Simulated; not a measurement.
## InGaP2: the effect of functional

Crystal: InGaP2.

```
CELL_PARAMETERS angstrom
1.98599 1.14661 6.49891
-1.98599 1.14661 6.49891
0.00000 -2.29322 6.49891
ATOMIC_POSITIONS crystal
In 0.49975 0.49975 0.49975
Ga 0.99978 0.99978 0.99978
P 0.37004 0.37004 0.37004
P 0.88043 0.88043 0.88043
```

The cell comes from a database or a generator and needn't be the stable form of this composition.

The cell isn't the ideal one: volume scaled by 0.94.

Alike in all runs:

```yaml
Program: an electronic-structure code
Task: single point
Potentials_or_basis: built-in PAW
k_mesh: 8 × 8 × 8
Occupations: fermi-dirac, width 0.05 eV
Spin: no spin polarisation
```

```csv
functional,cutoff,gap on the mesh (eV),pressure (GPa),largest force (eV/Å)
LDA,420 eV (not typed: the program's choice for these potentials),0.69,-0.2,0.11
PBEsol,420 eV (not typed: the program's choice for these potentials),0.81,1.9,0.14
r2SCAN,500 eV (not typed: the program's choice for these potentials),?,?,?
```

Problem. What does the run with functional r2SCAN give?

Solution. gap on the mesh 1.29 eV; pressure 2.9 GPa; largest force 0.14 eV/Å.

Caveats: spin-orbit coupling is left out, which moves the levels of the heavy elements; the PAW data sets come from PBE, with cores solved anew for the run's functional, which leaves a small shift of forces and pressure.

A k mesh can miss the band edges.

Wall time of the runs with 4 atoms in the input: LDA single point, 7.3 s; PBEsol single point, 7.4 s; r2SCAN single point, 21 s. They ran on one thread of Intel Xeon at 2.3 GHz. Launch command: `dft run input.yaml --threads 1 --pin off --max-ram 3584MiB --backend cpu --events-out ev --progress --plain --runs-dir out`. The times give a sense of scale, and aren't a controlled comparison. The hosts were shared, and the program was a development build.
